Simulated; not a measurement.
Crystal: Ta2O5.

```
Ta O
1.0
     4.41862   -3.32676    0.00000
     4.41862    3.32676    0.00000
    -4.17589    0.00000    4.45973
Ta O
2 5
Cartesian
  3.2268 -0.0887 3.9286
  1.4345 -0.0887 0.5311
  2.1661 1.6166 0.1387
  -0.3065 -0.0836 1.2206
  4.9678 -0.0836 3.2392
  2.4953 1.6166 4.3210
  2.3307 -0.2870 2.2299
```

The cell comes from a database or a generator and needn't be the stable form of this composition.

```yaml
Program: an electronic-structure code
Task: relaxation of cell and atoms
Functional: PBEsol
Dispersion: D3(BJ)
Potentials_or_basis: built-in PAW
Cutoff: "420 eV (not typed: the program's choice for these potentials)"
k_mesh: 6 × 6 × 6
Occupations: fermi-dirac, width 0.05 eV
Spin: no spin polarisation
```

At the start: volume 18.73 Å³/atom.

Task: Where does the relaxation end?

Result: It ends after 18 steps and the volume is 16.72 Å³/atom (-10.8 %); space group C2/m (No. 12, to 0.05 Å).

The path:
| step | energy change (eV) | largest force (eV/Å) | volume (Å³) |
| --- | --- | --- | --- |
| 1 | 0.0000 | 0.5830 | 131.11 |
| 2 | -0.0998 | 0.4381 | 124.30 |
| 3 | -0.1139 | 0.1549 | 124.77 |
| 4 | -0.1194 | 0.0685 | 124.51 |
| 5 | -0.1459 | 0.2631 | 122.58 |
| 6 | -0.1529 | 0.0558 | 121.49 |
| 7 | -0.1542 | 0.0116 | 121.22 |
| 8 | -0.1542 | 0.0035 | 121.20 |
| 9 | -0.1415 | 0.0029 | 121.20 |
| 10 | -0.1532 | 0.0086 | 118.96 |
| 11 | -0.1537 | 0.0124 | 118.81 |
| 12 | -0.1537 | 0.0036 | 118.80 |
| 13 | -0.1482 | 0.0032 | 118.80 |
| 14 | -0.1538 | 0.0164 | 117.42 |
| 15 | -0.1536 | 0.0022 | 117.54 |
| 16 | -0.1501 | 0.0022 | 117.54 |
| 17 | -0.1521 | 0.0027 | 117.02 |
| 18 | -0.1504 | 0.0026 | 117.02 |

Final structure:
```
CELL_PARAMETERS angstrom
4.12135 -3.42739 0.30293
4.12135 3.42739 0.30293
-3.58920 0.00000 3.87823
ATOMIC_POSITIONS crystal
Ta 0.79684 0.76569 0.88242
Ta 0.23431 0.20316 0.11758
O 0.01556 0.48442 0.99999
O 0.10375 0.07259 0.29998
O 0.92741 0.89625 0.70002
O 0.51558 0.98444 0.00001
O 0.51556 0.48444 0.50000
```

Caveat: the plane-wave basis is chosen anew once the cell has moved, so the energies of steps on either side of that aren't comparable; the pressure holds a Pulay correction of +0.5 GPa for the finite cutoff; the PAW data sets come from PBE, with cores solved anew for the run's functional, which leaves a small shift of forces and pressure.

The PBEsol+D3(BJ) cell relaxation behind this (7 atoms in its input) took 2.1 min of wall time on 4 threads of Arm Neoverse V2, with a peak memory of 0.6 GiB. Launch command: `dft run input.yaml --threads 4 --pin off --max-ram 11264MiB --backend cpu --events-out ev --progress --plain --runs-dir out`. The host was shared with other jobs. The program was a development build.
